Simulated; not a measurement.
AlGaAs2:

```
As Ga Al
1.0
     2.00566    1.15797    6.54588
    -2.00566    1.15797    6.54588
     0.00000   -2.31594    6.54588
As Ga Al
2 1 1
Direct
  0.37473 0.37473 0.37473
  0.87516 0.87516 0.87516
  0.49987 0.49987 0.49987
  0.00024 0.00024 0.00024
```

The cell comes from a database or a generator and needn't be the stable form of this composition.

| Property | Result |
| --- | --- |
| Program | unnamed code |
| Task | single point |
| Functional | PBE |
| Potentials or basis | built-in PAW |
| Cutoff | 420 eV (not typed: the program's choice for these potentials) |
| k mesh | 8 × 8 × 8 |
| Occupations | fermi-dirac, width 0.05 eV |
| Spin | no spin polarisation |

On this cell: pressure 2.4 GPa; largest force 0.043 eV/Å; band gap on the k mesh 0.89 eV, direct.

The same run follows on a disturbed copy (atoms moved at random, drawn with an rms of 0.05 Å):

```
As Ga Al
1.0
     2.00566    1.15797    6.54588
    -2.00566    1.15797    6.54588
     0.00000   -2.31594    6.54588
As Ga Al
2 1 1
Cartesian
  -0.0090 0.0324 7.3570
  -0.0488 0.0083 17.1599
  0.0251 -0.0088 9.8493
  0.0397 0.0047 -0.0280
```

Question: What does the disturbed cell give?

Answer: The energy moves by +15.4 meV/atom; pressure 2.5 GPa; largest force 0.939 eV/Å; band gap on the k mesh 0.64 eV, direct.

Forces in eV/Å, atoms in the order of the input:
```
As   0.463 -0.282 -0.001
As   0.774 -0.218  0.297
Ga  -0.740  0.235 -0.529
Al  -0.498  0.265  0.234
```

Stress tensor (GPa, compression positive):
```
 3.37 -1.50  1.06
-1.50  2.21 -0.44
 1.06 -0.44  2.04
```

A k mesh can miss the band edges.

Of two timed runs behind this (PBE single point; inputs of 4 atoms), the shorter needed 9.8 s of wall time and the longer 39 s, on 2 threads of Arm Neoverse V2. Launch command: `dft run input.yaml --threads 2 --pin off --max-ram 5120MiB --backend cpu --events-out ev --progress --plain --runs-dir out`. The hosts were shared, so the times are rough. The program was a development build.
